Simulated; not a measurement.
# YAu: do energies and stresses tell the same story?

The calculation used DFT PBE, scalar-relativistic, plane waves, PAW.

Settings: cutoff 420 eV, Γ-centred mesh 12×12×12 on the computed 2-atom cell, Gaussian smearing of 0.10 eV; no spin polarisation.

Relaxed cell: Pm-3m, a = 3.604 Å, b = 3.604 Å, c = 3.604 Å, α = 90.00°, β = 90.00°, γ = 90.00°, 2 atoms in the primitive cell. Whether it is the stable form of this composition wasn't checked.

Energies at zero smearing and pressures from the stress tensor, at volumes with shape and atoms relaxed:
| V (Å³/atom) | E − E(first) (meV/atom) | P (GPa) |
| --- | --- | --- |
| 20.605 | 0.00 | 14.70 |
| 21.308 | -54.12 | 10.08 |
| 22.010 | -89.51 | 6.15 |
| 22.713 | -109.01 | 2.82 |
| 23.415 | -115.00 | -0.01 |
| 24.118 | -109.53 | -2.41 |
| 24.820 | -94.34 | -4.43 |
| 25.757 | -61.51 | -6.65 |

Check P = −dE/dV between neighbouring volumes, and get the bulk modulus from the pressures alone.

With 1 eV/Å³ = 160.2 GPa:
```csv
middle V (Å³/atom),−ΔE/ΔV (GPa),mean P (GPa)
20.957,12.345,12.388
21.659,8.071,8.114
22.362,4.446,4.486
23.064,1.367,1.407
23.767,-1.248,-1.206
24.469,-3.465,-3.420
25.289,-5.615,-5.544
```

The two differ by 0.07 GPa at most. The mean of two end pressures misses the average over a step by about ΔV² P″/12, up to 0.06 GPa here; with that taken off 0.03 GPa remains. The stress is the derivative of the free energy, not of the energy at zero smearing, and with free energies 0.00 GPa remains. Around V = 23.415 Å³/atom, the two neighbours give B = −V ΔP/ΔV = 23.415 × 5.23 / 1.405 = 87.1 GPa, against B0 = 86.8 GPa from the Birch–Murnaghan fit of the energies.

Spin–orbit coupling is left out, which can shift energies with elements as heavy as these.

Wall-clock times with 2 atoms in the input, where recorded: PBE single point (8 runs), 3.1 to 52 s each; PBE cell relaxation, 49 s. They ran on one thread of Intel Xeon at 2.5 GHz (Skylake/Cascade Lake), where recorded. Launch command of the longest: `dft run input.yaml --threads 1 --pin off --max-ram 2560MiB --backend cpu --events-out ev --progress --plain --runs-dir out`. The times give a sense of scale, and aren't a controlled comparison. Some hosts were shared, so the times are rough. The program was a development build.
